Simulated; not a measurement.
**ZrO2 with a defect (Au on a Zr site): a single-point run**

The task is a single point on ZrO2 with a defect (Au on a Zr site) that gives the gradients at the nuclei.

The COD entry's cell or inner coordinates are ideal or old and differ from later refinements, so a difference from it is no clean test against experiment.

Program: an electronic-structure code. Level of theory: DFT, PBE, plane-wave PAW, default files, scalar-relativistic. These are calculated values, not measurements.

## Step 1: The structure to begin with

The structure is cubic, space group Fm-3m (No. 225). Conventional cell: a = 10.140 Å, b = 10.140 Å, c = 10.140 Å, α = 90.00°, β = 90.00°, γ = 90.00°. Around Au (site symmetry m-3m) lie 8 O at 2.20 Å. Zr (site symmetry mmm) has 8 O at 2.20 Å as nearest neighbours. Zr (site symmetry m-3m) has 8 O at 2.20 Å as nearest neighbours. Around O (site symmetry 3m) lie 1 Au at 2.20 Å and 3 Zr at 2.20 Å. O (site symmetry 3m) is surrounded by 4 Zr at 2.20 Å.

The input asks for a charge of -1 e on the cell.

Structure file:

```
Au Zr O
1.0
     0.00000    5.07000    5.07000
     5.07000    0.00000    5.07000
     5.07000    5.07000    0.00000
Au Zr O
1 7 16
Cartesian
  0.0000 0.0000 0.0000
  2.5350 2.5350 0.0000
  2.5350 0.0000 2.5350
  5.0700 2.5350 2.5350
  0.0000 2.5350 2.5350
  2.5350 5.0700 2.5350
  2.5350 2.5350 5.0700
  5.0700 5.0700 5.0700
  1.2675 1.2675 1.2675
  3.8025 3.8025 1.2675
  3.8025 1.2675 3.8025
  6.3375 3.8025 3.8025
  1.2675 3.8025 3.8025
  3.8025 6.3375 3.8025
  3.8025 3.8025 6.3375
  6.3375 6.3375 6.3375
  3.8025 3.8025 3.8025
  6.3375 6.3375 3.8025
  6.3375 3.8025 6.3375
  8.8725 6.3375 6.3375
  3.8025 6.3375 6.3375
  6.3375 8.8725 6.3375
  6.3375 6.3375 8.8725
  8.8725 8.8725 8.8725
```

## Step 2: Input and run

File input.yaml:

```yaml
crystal:
  lattice:
    - [0.0, 5.07, 5.07]
    - [5.07, 0.0, 5.07]
    - [5.07, 5.07, 0.0]
  atoms:
    - { symbol: Au, position: [0.0, 0.0, 0.0] }
    - { symbol: Zr, position: [0.0, 0.0, 0.5] }
    - { symbol: Zr, position: [0.0, 0.5, 0.0] }
    - { symbol: Zr, position: [0.0, 0.5, 0.5] }
    - { symbol: Zr, position: [0.5, 0.0, 0.0] }
    - { symbol: Zr, position: [0.5, 0.0, 0.5] }
    - { symbol: Zr, position: [0.5, 0.5, 0.0] }
    - { symbol: Zr, position: [0.5, 0.5, 0.5] }
    - { symbol: O, position: [0.125, 0.125, 0.125] }
    - { symbol: O, position: [0.125, 0.125, 0.625] }
    - { symbol: O, position: [0.125, 0.625, 0.125] }
    - { symbol: O, position: [0.125, 0.625, 0.625] }
    - { symbol: O, position: [0.625, 0.125, 0.125] }
    - { symbol: O, position: [0.625, 0.125, 0.625] }
    - { symbol: O, position: [0.625, 0.625, 0.125] }
    - { symbol: O, position: [0.625, 0.625, 0.625] }
    - { symbol: O, position: [0.375, 0.375, 0.375] }
    - { symbol: O, position: [0.375, 0.375, 0.875] }
    - { symbol: O, position: [0.375, 0.875, 0.375] }
    - { symbol: O, position: [0.375, 0.875, 0.875] }
    - { symbol: O, position: [0.875, 0.375, 0.375] }
    - { symbol: O, position: [0.875, 0.375, 0.875] }
    - { symbol: O, position: [0.875, 0.875, 0.375] }
    - { symbol: O, position: [0.875, 0.875, 0.875] }
total_charge: -1
kpoints:
  mp_grid: { grid: [3, 3, 3] }
scf:
  occupations: { method: fermi_dirac, width: 0.01 }
  max_iter: 75
hamiltonian:
  xc: pbe
  pseudopotentials: { kind: paw }
output:
  forces: true
  stress: true
  populations: true
  efg:
    quadrupole_moments_barn: { Au: 0.547, Zr: -0.176, O: -0.02558 }
    contact_densities: true
basis:
  ecutwfc: "120 eV"
```

On the command line:

```bash
$ dft run input.yaml --threads 1 --pin off --max-ram 2560MiB --backend cpu --events-out ev --progress --plain --runs-dir out
```

What happens when this is run?

The run converged and reported no error, with warnings (cutoff below recommended, gradients without spin orbit). It gives a pressure of 107 GPa, which is large; a structure far from rest gives such values too, whatever the setting.

Look at the input: basis.ecutwfc is 120 eV. The cutoff lies far under what these potentials need. The potentials' recommended cutoff is 420 eV.

The test: delete basis.ecutwfc (the default then holds).

Timing: of two timed runs behind this (inputs of 24 atoms), the shorter took 7.5 s of wall time and the longer 18 s, on one thread of Arm Neoverse V2. The hosts were shared, so the times are rough. The program was a development build.
